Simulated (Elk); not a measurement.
Ti: equation of state with PBE

Ti:

```
Ti
1.0
     0.00000    2.03000    2.03000
     2.03000    0.00000    2.03000
     2.03000    2.03000    0.00000
Ti
1
Direct
  0.00000 0.00000 0.00000
```

This isn't the form of Ti at room conditions, which is hcp.

```json
{
 "Program": "Elk 11.2.3 (patched build)",
 "Task": "equation of state",
 "Functional": "PBE",
 "Potentials or basis": "APW+lo converged",
 "rgkmax": "10",
 "k mesh": "11 × 11 × 11",
 "Occupations": "fermi-dirac, width 0.05 eV",
 "Spin": "no spin polarisation",
 "Muffin-tin radii": "Ti 2.4 bohr",
 "gmaxvr": "20",
 "lmaxapw": "10",
 "lmaxo": "8",
 "nrmtscf": "1.5",
 "nxlo": "2",
 "lorbcnd": "yes",
 "nempty": "8",
 "epspot": "1e-06",
 "epsengy": "1e-05",
 "maxscl": "120",
 "tforce": "yes"
}
```

- Equilibrium volume: 17.36 Å³/atom
- Bulk modulus: 106 GPa
- Pressure derivative of the bulk modulus: 3.6

Energy against volume, from the lowest point:
```csv
volume (Å³/atom),energy (meV/atom)
15.727,59.08
16.062,36.16
16.396,19.31
16.731,7.96
17.065,1.67
17.400,0.00
17.735,2.58
```

All runs of the series together: 54 s on 4 threads of Intel(R) Xeon(R) Platinum 8488C (Sapphire Rapids) (shared host).

PBE usually gives volumes a little too large and moduli too small. Zero-point motion and thermal expansion aren't in these numbers.
